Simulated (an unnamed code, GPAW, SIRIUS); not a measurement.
## MnAu: programs and potentials compared

```xyz
2
Lattice="3.2078 0.0000 0.0000 0.0000 3.2078 0.0000 0.0000 0.0000 3.2078" Properties=species:S:1:pos:R:3 pbc="T T T"
Au   -0.0021   -0.0116   -0.0691
Mn    1.6053    1.6502    1.5995
```

The cell comes from a database or a generator and needn't be the stable form of this composition.

Atoms were shifted at random by some hundredths of an Å from the given cell, which wasn't relaxed again for these runs.

Alike in all runs: task single point; functional PBEsol; k mesh 8 × 8 × 8; occupations fermi-dirac, width 0.05 eV; collinear spin, ferromagnetic start; no spin-orbit coupling. Pressure is positive in compression and, in plane waves, holds the error of the finite cutoff.

| program and potentials | plane-wave cutoff (eV) | notes | band gap (eV) | pressure (GPa) | net moment per atom (μB) | largest force (eV/Å) |
| --- | --- | --- | --- | --- | --- | --- |
| SIRIUS, PseudoDojo 0.4.1 PBEsol standard (scalar relativistic) | 1307 | 17 valence electrons an atom on average | no gap | -5.29 | 2.05 | 0.337 |
| unnamed code, all-electron LAPW, scalar-relativistic | - | - | no gap | -5.69 | 2.03 | 0.336 |
| GPAW, PAW data sets generated for this functional | 600 | 13 valence electrons an atom on average; this data set often lies off other programs | no gap | -4.78 | 2.01 | 0.362 |

Force on atom 2 (Mn), eV/Å:

| program and potentials | x | y | z |
| --- | --- | --- | --- |
| SIRIUS, PseudoDojo 0.4.1 PBEsol standard (scalar relativistic) | -0.014 | -0.225 | -0.250 |
| unnamed code, all-electron LAPW, scalar-relativistic | -0.014 | -0.224 | -0.250 |
| GPAW, PAW data sets generated for this functional | -0.015 | -0.242 | -0.269 |

None finds a gap. The pressure spans -5.69 (unnamed code, all-electron LAPW, scalar-relativistic) to -4.78 GPa (GPAW, PAW data sets generated for this functional), with all-electron results at -5.69. The net moment per atom spans 2.01 (GPAW, PAW data sets generated for this functional) to 2.05 μB (SIRIUS, PseudoDojo 0.4.1 PBEsol standard (scalar relativistic)), with all-electron results at 2.03. The state is the one that the start led to, which needn't be the lowest.

Differences between rows come from potentials, basis sets and numerical settings, since the functional is the same but for its coding. Runs on potential files found faulty are left out.

Wall times with 2 atoms in the input: PBEsol single point in the unnamed code, 3.7 min on 2 threads of Arm Neoverse V1. The hosts were shared, so the times are rough. The unnamed code was a development build.
